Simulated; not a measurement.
PbS in the rocksalt structure

**What was measured.** A measured cell of cubic PbS (space group Fm-3m) at 200 K, from the Crystallography Open Database (1987, doi:10.1107/S0108270187091509), has a = 5.924 Å and 25.98 Å³/atom.

The computed numbers are results of PBE, scalar-relativistic (no spin polarisation) in a plane-wave PAW code at 420 eV, 10×10×10 k-mesh, Gaussian smearing of 0.05 eV. The datasets are the program's generated set soft_2.

```yaml
crystal:
  lattice:
    - [0.00000, 3.00453, 3.00453]
    - [3.00453, 0.00000, 3.00453]
    - [3.00453, 3.00453, 0.00000]
  atoms:
    - { symbol: Pb, position: [0.50000, 0.50000, 0.50000] }
    - { symbol: S, position: [0.00000, 0.00000, 0.00000] }
```

The start was a prototype's sites filled with these elements; the Crystallography Open Database holds the compound in this structure.

The geometry was relaxed with PBE and stays fixed; the gap of the first row includes a band path, the others are on their meshes. A negative pressure means that the level wants a smaller cell.

| level | k-mesh | gap (eV) | P (GPa) | rough cost (core-min) |
| --- | --- | --- | --- | --- |
| PBE | 10×10×10 | 0.49 | 0.0 | – |
| HSE06 | 6×6×6 | 0.95 | -1.1 | 0.6 |
| r²SCAN | 10×10×10, 500 eV | 0.75 | -1.0 | 0.11 |
| LDA | 10×10×10 | 0.36 | -4.5 | 0.03 |

Question: And under PBE with spin–orbit coupling (10×10×10): gap, pressure?

Answer: Gap 0.04 eV (close to the smearing width), pressure -0.3 GPa; cost about 14 core-seconds.

Question: Give the gap and the pressure for PBEsol (10×10×10).

Answer: Gap 0.39 eV, pressure -2.9 GPa; cost of the order of 2.1 core-seconds.

**Why the levels differ.**

To first order a pressure P at this geometry moves the equilibrium volume by ΔV/V ≈ P/B0, with B0 = 53 GPa from PBE's equation of state: PBE with spin–orbit coupling −0.29/52.8 = −0.5 %, about 27.0 Å³/atom; r²SCAN −0.96/52.8 = −1.8 %, about 26.6 Å³/atom; PBEsol −2.86/52.8 = −5.4 %, about 25.7 Å³/atom; LDA −4.49/52.8 = −8.5 %, about 24.8 Å³/atom; HSE06 −1.13/52.8 = −2.1 %, about 26.5 Å³/atom (from 27.12). These are estimates, not relaxations, and those over 6 % overshoot where the cell shrinks, since it stiffens.

The database's cell has 25.98 Å³/atom; among these estimates PBEsol comes closest.

The pressures rise from LDA over PBEsol to PBE. The gradient terms favour an uneven density and so weaken the binding; PBEsol's are smaller than PBE's, and LDA has none.

Spin–orbit coupling narrows the gap on the mesh by 0.45 eV: it mixes and splits the levels near the band edges, and the outer parts move into the gap.

HSE06 widens the gap from 0.49 to 0.95 eV (meshes differ): its quarter of short-range exact exchange removes part of the self-interaction that holds occupied states too high in PBE.

**Against experiment.** PBE gives 6.009 Å and 27.12 Å³/atom, +4.4 % in volume (+1.4 % in length) from the database's cell. PBE usually overestimates volumes by a few per cent. Spin–orbit coupling, left out, also moves the volume of such heavy elements' compounds.

Gaps under 0.15 eV aren't resolved from a metal at this smearing.

The hybrid's mesh is coarser. The hybrid's pressure is less tightly converged. Pressures are a third of the stress tensor's trace; costs are rough, on shared cores (Arm Neoverse V2).
